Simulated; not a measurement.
# HfPbO3 (Pm-3m): phonons with PBE

Aim: the phonons of HfPbO3 with PBE.

Everything below comes from runs of the program. Logs are shortened: lines on timing, memory, paths and dates and some standing lists are left out, and cuts for length are marked.

## (1) The crystal as given

The structure is cubic, space group Pm-3m (No. 221). The conventional cell has a = 4.155 Å, b = 4.155 Å, c = 4.155 Å, α = 90.00°, β = 90.00°, γ = 90.00°. Pb (site symmetry m-3m) is surrounded by 12 O at 2.94 Å. Hf (site symmetry m-3m) has 6 O at 2.08 Å as nearest neighbours. O (site symmetry 4/mmm) has 2 Hf at 2.08 Å as nearest neighbours.

The cell comes from a database or a generator and needn't be the stable form of this composition.

## (2) Phonons, PBE

File input.yaml:

```yaml
crystal:
  lattice:
    - [4.155481, 0.0, 0.0]
    - [0.0, 4.155481, 0.0]
    - [0.0, 0.0, 4.155481]
  atoms:
    - { symbol: Pb, position: [0.0, 0.0, 0.0] }
    - { symbol: Hf, position: [0.5, 0.5, 0.5] }
    - { symbol: O, position: [0.5, 0.5, 0.0] }
    - { symbol: O, position: [0.5, 0.0, 0.5] }
    - { symbol: O, position: [0.0, 0.5, 0.5] }
hamiltonian:
  xc: pbe
  pseudopotentials: { kind: paw }
kpoints:
  mp_grid: { grid: [6, 6, 6] }
scf:
  occupations: { method: fixed }
phonons:
  method: dfpt
  dielectric: true
  rigid_motions: translations
```

Potentials or basis: built-in PAW.

Run with:

```console
$ dft run input.yaml --threads 2 --pin off --max-ram 5632MiB --backend cpu --events-out ev --progress --plain --runs-dir out
```

What it wrote:

```text
Warning: RAYON_NUM_THREADS=2 ignored (pool sized by the plan → 2); use --threads N
Engine: dft, x86_64-unknown-linux-gnu
Pseudopotentials: kind: paw
Pseudopotential: Pb, paw, valence charge 14, recommended cutoff 420 eV (normal), Pb.paw
Pseudopotential: Hf, paw, valence charge 26, recommended cutoff 420 eV (normal), Hf.paw
Pseudopotential: O, paw, valence charge 6, recommended cutoff 420 eV (normal), O.paw
Functional definition: PBE
  parameter kappa = 0.804
  parameter beta = 0.06672455060314922
  exchange = pbe_x(kappa = kappa, mu = beta*pi^2/3)
  correlation = pbe_c(beta = beta)
Crystal: 5 atoms, lattice volume = 71.757 Å³
Basis set: ecut = 420 eV, 1365 PW (Γ), exchange–correlation on 60×60×60 points (8 copies of the dense FFT grid, shifted against one another)
Bands: 35, of which v1, the nominal top of the filled ones, is band 29 counted from 1 (28 counted from 0)
Symmetry: 48 space group operations
k-points: 80 of 216 (irreducible under 2 space group operations, time reversal used)
Non-local potential: Pb, projectors of the file, l = 0: 2, l = 1: 2, l = 2: 2, l = 3: 2
Non-local potential: Hf, projectors of the file, l = 0: 3, l = 1: 2, l = 2: 2, l = 3: 3
Non-local potential: O, projectors of the file, l = 0: 2, l = 1: 2, l = 2: 1
PAW form: soft (Blöchl's): semilocal exchange-correlation on the pseudo side does not see the compensation charge
PAW one-centre angular grid: Pb, 590 points (default); XC on 64 Gauss nodes
PAW one-centre angular grid: Hf, 590 points (default); XC on 64 Gauss nodes
PAW one-centre angular grid: O, 110 points (default); XC on 64 Gauss nodes
Initial density: superposition of atomic densities (neutral atoms: chi_scale 0, normalization atom), corrected by the library's trained network
Initial wavefunctions: pseudopotential atomic-orbital guess
Functional: x = pbe(κ = 0.804, μ = 0.2195149727645171), c = pbe(β = 0.06672455060314922)
SCF iter   1: F=—  HF=-29335.020829 eV  |F-HF|=—  |Δ(HF+E_count)|=         —  Δρ=1.89e-3  dr2=5.59e-3  ethr=1.77e-3  ⟨swp⟩=4.9  Hψ=8892  notcnv=0  defer=279
preconditioner: auto → Resta (q_TF=auto, 2.633 Å⁻¹)  ε∞=5.0  [insulator: Δε(μ)=2.447 eV  Ē_g=16.466 eV  n_scr=26 (ndim 8)  ℏωp=32.8 eV  f_vac=0.007  ε∞_Penn≈5.0]
SCF iter   2: F=—  HF=-29335.020589 eV  |F-HF|=—  |Δ(HF+E_count)|=   2.40e-4  Δρ=1.13e-3  dr2=2.37e-3  ethr=9.65e-6  ⟨swp⟩=2.7  Hψ=5565  notcnv=0  defer=308
SCF iter   3: F=—  HF=-29335.020053 eV  |F-HF|=—  |Δ(HF+E_count)|=   5.36e-4  Δρ=7.42e-4  dr2=3.54e-4  ethr=4.08e-6  ⟨swp⟩=2.7  Hψ=4395  notcnv=0  defer=308
SCF iter   4: F=—  HF=-29335.019752 eV  |F-HF|=—  |Δ(HF+E_count)|=   3.00e-4  Δρ=1.68e-4  dr2=1.81e-5  ethr=6.10e-7  ⟨swp⟩=2.0  Hψ=5076  notcnv=0  defer=305
SCF iter   5: F=—  HF=-29335.019774 eV  |F-HF|=—  |Δ(HF+E_count)|=   2.17e-5  Δρ=1.12e-4  dr2=1.30e-5  ethr=3.11e-8  ⟨swp⟩=2.0  Hψ=4982  notcnv=0  defer=132
SCF iter   6: F=—  HF=-29335.019773 eV  |F-HF|=—  |Δ(HF+E_count)|=   7.86e-7  Δρ=2.38e-5  dr2=4.84e-7  ethr=2.25e-8  ⟨swp⟩=2.0  Hψ=4475  notcnv=0  defer=126
SCF iter   7: F=—  HF=-29335.019770 eV  |F-HF|=—  |Δ(HF+E_count)|=   2.66e-6  Δρ=9.61e-6  dr2=5.12e-8  ethr=8.34e-10  ⟨swp⟩=2.0  Hψ=4209  notcnv=0  defer=124
SCF iter   8: F=—  HF=-29335.019770 eV  |F-HF|=—  |Δ(HF+E_count)|=   3.64e-8  Δρ=2.51e-6  dr2=4.43e-9  ethr=8.83e-11  ⟨swp⟩=2.0  Hψ=4901  notcnv=0  defer=124
SCF iter   9: F=—  HF=-29335.019770 eV  |F-HF|=—  |Δ(HF+E_count)|=   6.52e-9  Δρ=5.50e-7  dr2=2.09e-10  ethr=7.63e-12  ⟨swp⟩=2.0  Hψ=4932  notcnv=0  defer=124
SCF iter  10: F=-29335.019770 eV  HF=-29335.019770 eV  |F-HF|=0.00e0  |Δ(HF+E_count)|=  3.89e-10  Δρ=1.36e-7  dr2=1.47e-11  ethr=1.00e-12  ⟨swp⟩=12.0  Hψ=16223  notcnv=0
SCF 1 converged in 10 iterations: F = -29335.019770 eV  dr2 = 1.47e-11
DFPT response loops at Γ: preconditioner auto → none (the input reference at scf.mixing.eps_inf says where Resta's filter doesn't serve); β = 0.50; Broyden in place of MSR1
── the response to a field inside a basis, on 6×6×6 k-points: an SCF that follows is theirs, and a resumed run solves both again ──
Bands: 30, of which v1, the nominal top of the filled ones, is band 29 counted from 1 (28 counted from 0)
k-points: 10 of 216
Initial density: handed on by an earlier stage of this run
Initial wavefunctions: pseudopotential atomic-orbital guess (no wavefunctions were taken with the density)
Eigensolver: Dense (10 Hₖ)
SCF iter   1: F=—  HF=-29335.003751 eV  |F-HF|=—  |Δ(HF+E_count)|=         —  Δρ=4.45e-4  dr2=2.39e-5  ethr=1.00e-1
preconditioner: auto → Resta (q_TF=auto, 2.633 Å⁻¹)  ε∞=6.0  [insulator: Δε(μ)=3.006 eV  Ē_g=14.678 eV  n_scr=26 (ndim 8)  ℏωp=32.8 eV  f_vac=0.007  ε∞_Penn≈6.0]
[... 33 lines left out ...]
  k mesh reduced under 2 symmetry operations, with k and −k counted as one. Each operation leaves every solved perturbation unchanged. A smaller set is not considered because the run solves the response to a homogeneous field
  ASR residual: 2.040e-4 → 0.000e0 eV/Å²; symmetrization residual: 8.646e-6 eV/Å²
  ASR residual per site (eV/Å²): 3.22e-5 2.04e-4 1.29e-4 1.29e-4 1.29e-4
  Γ frequencies (cm⁻¹): -110.61 -110.61 -110.61 0.00 0.00 0.00 125.41 125.41 125.41 145.40 145.40 145.40 548.10 548.10 548.10
  ε∞ (high-frequency dielectric tensor):
        6.615177     0.000000     0.000000
        0.000000     6.615177     0.000000
        0.000000     0.000000     6.615177
  softest optical mode at Γ: -110.61 cm⁻¹; the repairs (sum rule, projections) moved no ω² at Γ by more than (2.10 cm⁻¹)²
  Born effective charges Z* (e; rows j = field, columns β = displacement):
    site 0:
         3.90930    0.00000    0.00000
         0.00000    3.90930    0.00000
         0.00000    0.00000    3.90930
    site 1:
         5.68471    0.00000   -0.00000
         0.00000    5.68471    0.00000
         0.00000    0.00000    5.68471
    site 2:
        -2.47495    0.00000   -0.00000
        -0.00000   -2.47495    0.00000
         0.00000    0.00000   -4.64411
    site 3:
        -2.47495    0.00000   -0.00000
         0.00000   -4.64411    0.00000
         0.00000    0.00000   -2.47495
    site 4:
        -4.64411   -0.00000   -0.00000
        -0.00000   -2.47495    0.00000
         0.00000    0.00000   -2.47495
  Z* charge neutrality: 1.151e-2 e pre-enforcement
  solved inside a basis spanned on kpoints, on 6×6×6 k-points, its susceptibility summed on 10×10×10: ε∞ is read to err by 2.3e-2, Z* by 3.8e-2 e (field_mesh: kpoints solves on kpoints); Z* is corrected for what the basis lacks
  optical modes at Γ without the LO–TO term, one row a degenerate level:
      ω (cm⁻¹)  modes    IR ((D/Å)²/amu)
       -110.61      3            64.5084
        125.41      3             0.0000
        145.40      3            42.6597
        548.10      3            56.7683
  optical modes at Γ + LO–TO along q̂ = [1.0000, 0.0000, 0.0000]:
      ω (cm⁻¹)  modes    IR ((D/Å)²/amu)
       -110.61      2            43.0056
         75.04      1             0.3909
        125.41      3             0.0000
        145.40      2            28.4398
        337.39      1            13.9467
        548.10      2            37.8455
        659.84      1            40.3078
  optical modes at Γ + LO–TO along q̂ = [0.0000, 1.0000, 0.0000]:
      ω (cm⁻¹)  modes    IR ((D/Å)²/amu)
       -110.61      2            43.0056
         75.04      1             0.3909
        125.41      3             0.0000
        145.40      2            28.4398
        337.39      1            13.9467
        548.10      2            37.8455
        659.84      1            40.3078
  optical modes at Γ + LO–TO along q̂ = [0.0000, 0.0000, 1.0000]:
      ω (cm⁻¹)  modes    IR ((D/Å)²/amu)
       -110.61      2            43.0056
         75.04      1             0.3909
        125.41      3             0.0000
        145.40      2            28.4398
        337.39      1            13.9467
        548.10      2            37.8455
        659.84      1            40.3078
```

second_order_force_constants.tsv:

```text
# format = dft-second-order-force-constants/2
# a1_ang = 4.155481e0 0e0 0e0
[... 89 lines left out ...]
1	0	0	0	0	0	-2.3845497789370804e0	2.210643373101034e-23	1.764651973446459e-24	1.2947177249807034e-23	-2.3845497789370804e0	-8.823259867232295e-25	-1.764651973446459e-24	8.823259867232295e-25	-2.384549778937081e0
[... 17 lines left out ...]
4	3	0	0	0	3	-3.5150369384215243e0	-1.3756901910038853e-24	-1.7646519800203e-24	-7.447569676228414e-24	-3.5150369384215234e0	4.4116299336161475e-25	-2.6469779864650517e-24	-4.4116299336161475e-25	3.140716465222617e-1
4	4	0	0	0	4	1.5779013997766286e1	-1.0356334093830518e-22	-1.5440704751221913e-23	-1.0356334093830514e-22	1.239350861127932e0	2.2058149668080737e-24	-1.544070475122191e-23	2.2058149668080737e-24	1.2393508611279347e0
```

Run time: 97 s. Hardware: 2 threads of Intel Xeon at 2.70GHz, shared host; peak memory 1.1 GiB.

What came out:

```
Free energy                                             : -29335.0198 eV
Band gap on the k mesh                                  : 2.42 eV, indirect (least direct gap 2.46 eV)
Electronic dielectric tensor (diagonal)                 : 6.62
Born charges (mean of the diagonal)                     : Pb +3.91; Hf +5.68; O -3.20 e
Highest phonon frequency at Γ, LO-TO splitting left out : 548 cm⁻¹
Most unstable mode                                      : 111i cm⁻¹
```

Levels at points of the mesh, in eV from the valence-band top:
```csv
k point,band 25,band 26,band 27,band 28,band 29,band 30,band 31,band 32,band 33,band 34
"(0.00, 0.00, 0.00)",-0.94,-0.94,-0.39,-0.39,-0.39,4.26,4.26,4.26,6.46,6.46
"(0.00, 0.00, -0.50)",-1.69,-1.17,-0.42,-0.42,-0.04,2.42,4.31,5.22,5.22,7.21
"(0.00, -0.50, 0.00)",-1.69,-1.17,-0.42,-0.42,-0.04,2.42,4.31,5.22,5.22,7.21
"(0.00, -0.50, -0.50)",-2.01,-2.01,-1.56,-0.97,0.00,4.40,4.47,4.47,6.52,6.52
"(-0.50, 0.00, 0.00)",-1.69,-1.17,-0.42,-0.42,-0.04,2.42,4.31,5.22,5.22,7.21
"(-0.50, 0.00, -0.50)",-2.01,-2.01,-1.56,-0.97,0.00,4.40,4.47,4.47,6.52,6.52
"(-0.50, -0.50, 0.00)",-2.01,-2.01,-1.56,-0.97,0.00,4.40,4.47,4.47,6.52,6.52
"(-0.50, -0.50, -0.50)",-3.81,-3.81,-0.02,-0.02,-0.02,5.74,5.74,5.74,7.98,7.98
```

Phonon frequencies in cm⁻¹ (negative: imaginary):
| q point | frequencies |
| --- | --- |
| (0.000, 0.000, 0.000) | -111 -111 -111 0 0 0 125 125 125 145 145 145 548 548 548 |

Electronic dielectric tensor:
```
6.62 0.00 0.00
0.00 6.62 0.00
0.00 0.00 6.62
```

Born effective charge tensors (e):
atom 1, Pb
```
3.91 0.00 0.00
0.00 3.91 0.00
0.00 0.00 3.91
```
atom 2, Hf
```
5.68 0.00 0.00
0.00 5.68 0.00
0.00 0.00 5.68
```
atom 3, O
```
-2.47  0.00  0.00
 0.00 -2.47  0.00
 0.00  0.00 -4.64
```
atom 4, O
```
-2.47  0.00  0.00
 0.00 -4.64  0.00
 0.00  0.00 -2.47
```
atom 5, O
```
-4.64  0.00  0.00
 0.00 -2.47  0.00
 0.00  0.00 -2.47
```

Caveat: some modes are imaginary; spin-orbit coupling is left out, which as a rule narrows the gap of such compounds by several tenths of an eV. A k mesh can miss the band edges.
